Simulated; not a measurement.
SnIr: stable or not

It was relaxed at this level from a cell as deposited in COD.

All numbers below come from an electronic-structure code, DFT PBE, scalar-relativistic, plane waves, PAW. The final run on the 4-atom cell used 420 eV, a Γ-centred 12×12×8 mesh, 0.10 eV smearing and no spin polarisation.

```cif
data_structure
_symmetry_space_group_name_H-M 'P6_3/mmc'
_symmetry_Int_Tables_number 194
_cell_length_a 4.0326
_cell_length_b 4.0326
_cell_length_c 5.6595
_cell_angle_alpha 90.000
_cell_angle_beta 90.000
_cell_angle_gamma 120.000
_cell_volume 79.71
loop_
_atom_site_label
_atom_site_type_symbol
_atom_site_symmetry_multiplicity
_atom_site_Wyckoff_symbol
_atom_site_fract_x
_atom_site_fract_y
_atom_site_fract_z
_atom_site_occupancy
Sn1 Sn 2 c 0.33333 0.66667 0.25000 1
Ir1 Ir 2 a 0.00000 0.00000 0.00000 1
```

Energies over the elements count from the elements' standard structures at the same level, with no fitted energy shifts. The references include grey tin.

Problem. These tests were run: energy against the elements; random kick, then relaxation without symmetry; phonons on a 2×2×1 q mesh. What do they show?

Solution.

| test | result |
| --- | --- |
| energy against the elements | −0.20 eV/atom |
| random kick, then relaxation without symmetry | returns |
| phonons on a 2×2×1 q mesh | no imaginary mode on the mesh |

It fails none of these tests. Competing phases weren't compared here.

These runs have no spin–orbit coupling, which can matter for Ir. The kick test ran on a coarse mesh. The run for the phonons used a 12×12×8 k mesh and Fermi–Dirac smearing of 0.15 eV.

Wall times, where recorded: PBE single point (2 runs, 4 atoms), 2.4 to 9.5 s each; PBE cell relaxation (2 runs, 4 atoms), 14 to 49 s each; PBE phonon run, 26 min. They ran on one thread of Arm Neoverse V2. Launch command: `dft run input.yaml --threads 1 --pin off --max-ram 2560MiB --backend cpu --events-out ev --progress --plain --runs-dir out`. This isn't a like-for-like benchmark. The hosts were shared, and the program was a development build.
